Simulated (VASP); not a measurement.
# Ru (Fm-3m) in VASP: settings compared, part 2 of 2

VASP 6.6.1. The steps go on from the part before.

## Step 3: Relaxation of cell and atoms, rSCAN+D3(BJ), spin-orbit coupling, no magnetisation

INCAR

```
ALGO = Normal
EDIFF = 1E-6
EDIFFG = -0.02
ENCUT = 580
GGA_COMPAT = False
IBRION = 2
ISIF = 3
ISMEAR = 0
IVDW = 12
LASPH = True
LCHARG = False
LMAXMIX = 4
LMIXTAU = True
LNONCOLLINEAR = True
LORBIT = 11
LREAL = False
LSORBIT = True
LWAVE = False
MAGMOM = 0 0 0
METAGGA = RSCAN
NELM = 60
NSW = 40
PREC = Accurate
SIGMA = 0.05
VDW_A1 = 0.47023427
VDW_A2 = 5.73408312
VDW_S6 = 1.0
VDW_S8 = 1.08859014
```

KPOINTS

```
k-points
0
Gamma
  9 9 9
```

POSCAR

```
Ru
1.0
    0.0000000000      1.9150000000      1.9150000000
    1.9150000000      0.0000000000      1.9150000000
    1.9150000000      1.9150000000      0.0000000000
Ru
1
Direct
    0.0000000000      0.0000000000      0.0000000000
```

Potentials or basis: VASP PAW PBE potentials, release 64 (Ru).

The run is started by

```bash
cat potpaw_PBE.64/Ru/POTCAR > POTCAR
mpirun -np 1 vasp_ncl > vasp.out
```

OUTCAR:

```text
EDIFF = 1E-6
   EDIFFG = -0.02
   ENCUT = 580
   IBRION = 2
   ISIF = 3
   ISMEAR = 0
   IVDW = 12
   LASPH = True
   LNONCOLLINEAR = True
   LORBIT = 11
   LREAL = False
   LSORBIT = True
   METAGGA = RSCAN
   NELM = 60
   NSW = 40
   PREC = Accurate
 IVDW          = 12

 ion  position               nearest neighbor table
   1  0.000  0.000  0.000-

  LATTYP: Found a face centered cubic cell.
 ALAT       =     3.8300000000

  Lattice vectors:

 A1 = (   0.0000000000,   1.9150000000,   1.9150000000)
 A2 = (   1.9150000000,   0.0000000000,   1.9150000000)
 A3 = (   1.9150000000,   1.9150000000,   0.0000000000)

Analysis of symmetry for initial positions (statically):
=====================================================================
 Subroutine PRICEL returns:
 Original cell was already a primitive cell.

 Routine SETGRP: Setting up the symmetry group for a
 face centered cubic supercell.

 Subroutine GETGRP returns: Found 48 space group operations
[... 9 lines left out ...]

 Routine SETGRP: Setting up the symmetry group for a
 face centered cubic supercell.

 Subroutine GETGRP returns: Found 48 space group operations
[... 9 lines left out ...]

 Routine SETGRP: Setting up the symmetry group for a
 face centered cubic supercell.

 Subroutine GETGRP returns: Found 48 space group operations
 (whereof 48 operations were pure point group operations)
 out of a pool of 48 trial point group operations.

The overall configuration has the point symmetry O_h .

 Subroutine INISYM returns: Found 48 space group operations
[... 5 lines left out ...]
                                     Primitive cell

  volume of cell :      14.0455

  direct lattice vectors                    reciprocal lattice vectors
     0.000000000  1.915000000  1.915000000    -0.261096606  0.261096606  0.261096606
     1.915000000  0.000000000  1.915000000     0.261096606 -0.261096606  0.261096606
[... 172 lines left out ...]

# of ion       s       p       d       tot
------------------------------------------
    1        0.000   0.000  -0.000   0.000

 magnetization (y)

# of ion       s       p       d       tot
------------------------------------------
    1        0.000   0.000   0.000   0.000

 magnetization (z)

# of ion       s       p       d       tot
------------------------------------------
    1        0.000   0.000  -0.000   0.000

 Edisp (eV)   -0.37028

 E8    (eV) :    -0.1666

  FORCE on cell =-STRESS in cart. coord.  units (eV):
  Direction    XX          YY          ZZ          XY          YZ          ZX
  --------------------------------------------------------------------------------------
  -------------------------------------------------------------------------------------
  Total      -0.01370    -0.01370    -0.01370     0.00000     0.00000    -0.00000
  in kB      -1.63987    -1.63987    -1.63987     0.00000     0.00000    -0.00000
  external pressure =       -1.64 kB  Pullay stress =        0.00 kB

 VOLUME and BASIS-vectors are now :
 -----------------------------------------------------------------------------
  energy-cutoff  :      580.00
  volume of cell :       13.39
      direct lattice vectors                 reciprocal lattice vectors
    -0.000000000  1.884500235  1.884500235    -0.265322334  0.265322334  0.265322334
     1.884500235 -0.000000000  1.884500235     0.265322334 -0.265322334  0.265322334
     1.884500235  1.884500235 -0.000000000     0.265322334  0.265322334 -0.265322334

 POSITION                                       TOTAL-FORCE (eV/Angst)
 -----------------------------------------------------------------------------------
      0.00000      0.00000      0.00000         0.000000      0.000000      0.000000
 -----------------------------------------------------------------------------------
    total drift:                               -0.000000     -0.000000     -0.000000

  FREE ENERGIE OF THE ION-ELECTRON SYSTEM (eV)
  ---------------------------------------------------
  free  energy   TOTEN  =       -40.8221630751 eV

  energy  without entropy=      -40.8200841210  energy(sigma->0) =      -40.82112360

 reached required accuracy - stopping structural energy minimisation

 Spin-Orbit-Coupling matrix elements

 Ion:    1  E_soc:     -0.0664627
 l=   1
     0.0000000    -0.0034755    -0.0034755
    -0.0034755     0.0000000    -0.0034755
    -0.0034755    -0.0034755     0.0000000
 l=   2
     0.0000000    -0.0014417     0.0000000    -0.0014417    -0.0061599
    -0.0014417     0.0000000    -0.0046199    -0.0014417    -0.0015400
     0.0000000    -0.0046199     0.0000000    -0.0046199     0.0000000
    -0.0014417    -0.0014417    -0.0046199     0.0000000    -0.0015400
    -0.0061599    -0.0015400     0.0000000    -0.0015400     0.0000000
 l=   3
     0.0000000     0.0000000     0.0000000     0.0000000     0.0000000     0.0000000     0.0000000
     0.0000000     0.0000000     0.0000000     0.0000000     0.0000000     0.0000000     0.0000000
     0.0000000     0.0000000     0.0000000     0.0000000     0.0000000     0.0000000     0.0000000
     0.0000000     0.0000000     0.0000000     0.0000000     0.0000000     0.0000000     0.0000000
     0.0000000     0.0000000     0.0000000     0.0000000     0.0000000     0.0000000     0.0000000
     0.0000000     0.0000000     0.0000000     0.0000000     0.0000000     0.0000000     0.0000000
     0.0000000     0.0000000     0.0000000     0.0000000     0.0000000     0.0000000     0.0000000

 total charge

# of ion       s       p       d       tot
------------------------------------------
    1        0.652   0.828   6.624   8.104

 magnetization (x)

# of ion       s       p       d       tot
------------------------------------------
    1        0.000   0.000  -0.000   0.000

 magnetization (y)

# of ion       s       p       d       tot
------------------------------------------
    1        0.000   0.000   0.000   0.000

 magnetization (z)

# of ion       s       p       d       tot
------------------------------------------
    1        0.000   0.000  -0.000   0.000
```

CONTCAR:

```text
Ru
   1.00000000000000
    -0.0000000000000000    1.8845002346979203    1.8845002346979203
     1.8845002346979203   -0.0000000000000000    1.8845002346979203
     1.8845002346979203    1.8845002346979203   -0.0000000000000000
  Ru
     1
Direct
     0.0000000000000000    0.0000000000000000    0.0000000000000000

  0.00000000E+00  0.00000000E+00  0.00000000E+00
```

What came out:

| Property | Result |
| --- | --- |
| Free energy | -40.8222 eV |
| Relaxed volume | 13.39 Å³/atom |
| Relaxed cell | a = 2.665 Å, b = 2.665 Å, c = 2.665 Å, α = 60.00°, β = 60.00°, γ = 60.00° |
| Space group after relaxing (to 0.05 Å) | Fm-3m (No. 225) |
| Energy gained by relaxing | 32.6 meV/atom |
| Ionic steps | 4 |
| Pressure after relaxing | -0.2 GPa |
| Valence electrons inside the program's atomic spheres | Ru 8.10 |
| Dispersion energy per atom | -0.370 eV |

The path:
| step | energy change (eV) | largest force (eV/Å) | pressure (GPa) | volume (Å³) |
| --- | --- | --- | --- | --- |
| 1 | 0.0000 | 0.0000 | -14.88 | 14.05 |
| 2 | 0.3197 | 0.0000 | 71.36 | 11.56 |
| 3 | -0.0325 | 0.0000 | -0.98 | 13.42 |
| 4 | -0.0326 | 0.0000 | -0.16 | 13.39 |

Final structure:
```
Ru
1.0
     0.00000    1.88450    1.88450
     1.88450    0.00000    1.88450
     1.88450    1.88450    0.00000
Ru
1
Direct
  0.00000 0.00000 0.00000
```

Caveat: the PAW data sets were made with another functional, which shifts forces and pressure a little.

## Step 4: Atomic charges, PBE+D4 (cell strained at random at fixed volume)

INCAR

```
SYSTEM = Ru
  PREC = Accurate
  ENCUT = 520
  EDIFF = 1E-6
  ISMEAR = 0
  SIGMA = 0.1
  LREAL = .FALSE.
  LASPH = .TRUE.
  NELM = 80
  ALGO = Normal
  ISIF = 2
  LWAVE = .FALSE.
  LCHARG = .TRUE.
  GGA = PE
  IVDW = 13
  LORBIT = 10
  LELF = .TRUE.
  LVHAR = .TRUE.
```

KPOINTS

```
regular mesh
0
G
  12 12 12
  0 0 0
```

POSCAR

```
Ru
2.6629
   -0.014290435240      0.714104172143      0.699901611026
    0.717055841376     -0.017202298246      0.702813474032
    0.716706598070      0.716666416313     -0.016852679410
Ru
1
Direct
   -0.0089210000      0.0040750000     -0.0044710000
```

Potentials or basis: VASP PAW PBE potentials, release 64 (Ru_pv).

The run is started by

```bash
cat potpaw_PBE.64/Ru_pv/POTCAR > POTCAR
mpirun -np 1 vasp_std > vasp.out
```

It converged, with:

| Quantity | Value |
| --- | --- |
| Free energy | -9.6207 eV |
| Pressure | -9.8 GPa |
| Band gap on the k mesh | none (metal or under the smearing width) |
| Valence electrons inside the program's atomic spheres | Ru 12.60 |
| Dispersion energy per atom | -0.509 eV |

Stress tensor (GPa, compression positive):
```
-11.50   4.88   4.99
  4.88 -11.32   7.04
  4.99   7.04  -6.58
```

Levels at points of the mesh, in eV from the Fermi level:
```tsv
k point	band 5	band 6	band 7	band 8	band 9	band 10
(0.00, 0.00, 0.00)	-2.71	-2.60	-2.11	-0.26	0.01	10.55
(0.50, 0.00, 0.00)	-2.80	-2.32	0.94	1.40	1.80	9.59
(0.00, 0.50, 0.00)	-2.79	-2.30	0.85	1.40	1.76	9.46
(0.50, 0.50, 0.00)	-5.66	1.54	2.11	2.19	3.85	10.55
(0.00, 0.00, 0.50)	-2.93	-2.16	0.86	1.50	1.69	9.46
(0.50, 0.00, 0.50)	-5.63	1.55	2.02	2.24	3.43	10.55
(0.00, 0.50, 0.50)	-5.63	1.56	2.03	2.22	3.42	10.55
(0.50, 0.50, 0.50)	-2.77	-2.56	1.37	1.65	1.82	10.17
```

Caveat: pairwise dispersion overbinds metals, which lowers pressure and volume.
